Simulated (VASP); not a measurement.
Crystal: PbO (Litharge).

```xyz
4
Lattice="3.9900 0.0000 0.0000 0.0000 3.9900 0.0000 0.0000 0.0000 5.0100" Properties=species:S:1:pos:R:3 pbc="T T T"
Pb    1.9950    0.0000    3.8076
Pb    0.0000    1.9950    1.2024
O     1.9950    1.9950    0.0000
O     0.0000    0.0000    0.0000
```

Program: VASP 6.6.1. Alike in all runs: task band structure; no spin polarisation; cell as given; k mesh 8 × 8 × 6; cutoff (eV) 520; smearing gaussian 0.02 eV.

Q: Order these runs on this cell by their pressure, lowest first.
A. level LDA; potentials or basis VASP PAW LDA potentials, release 64 (Pb_d, O)
B. level PBE; potentials or basis VASP PAW PBE potentials, release 64 (Pb_d, O)
C. level r2SCAN; potentials or basis VASP PAW PBE potentials, release 64 (Pb_d, O)

A: A (-3.4 GPa), C (0.2 GPa), B (3.0 GPa).

Caveats: the PAW data sets were made with another functional, which shifts forces and pressure a little (some runs).

Wall-clock times with 4 atoms in the input: LDA band structure, 1.8 min; PBE band structure, 1.9 min; r2SCAN band structure, 7.3 min. They ran on one MPI rank of Intel Xeon 6975P-C (Granite Rapids). Each time covers all that its run computed. The hosts were shared with other jobs, which can slow a run.
